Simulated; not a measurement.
The system is KZrO3.

```
Zr K O
1.0
     4.23829    0.00000    0.00000
     0.00000    4.23829    0.00000
     0.00000    0.00000    4.23829
Zr K O
1 1 3
Direct
  0.50000 0.50000 0.50000
  0.00000 0.00000 0.00000
  0.00000 0.50000 0.50000
  0.50000 0.00000 0.50000
  0.50000 0.50000 0.00000
```

The cell comes from a database or a generator and needn't be the stable form of this composition.

Base run:

* Program: an electronic-structure code
* Functional: PBEsol
* Potentials or basis: all-electron LAPW, scalar-relativistic
* Cutoff: 312 eV
* Density cutoff: 1249 eV
* Basis error allowed: 0.002 eV/atom
* k mesh: 6 × 6 × 6
* Occupations: fermi-dirac, width 0.05 eV
* Spin: no spin polarisation

Its results: pressure -6.1 GPa.

The run is repeated on the same cell with these changes: functional from PBEsol to LDA. What comes out?

Pressure -9.8 GPa.

LDA binds more tightly than PBEsol, so the same cell stands under less pressure.

Caveats: an odd number of electrons without spin polarisation forces a metal; a magnetic or distorted state may lie lower.

Not every run made on this cell is shown here.

Wall time of the runs with 5 atoms in the input: PBEsol band structure, 7.9 s; LDA band structure, 8.1 s. They ran on 4 threads of Intel Xeon Platinum 8375C (Ice Lake). Each time covers all that its run computed. The hosts were shared with other jobs. The program was a development build.
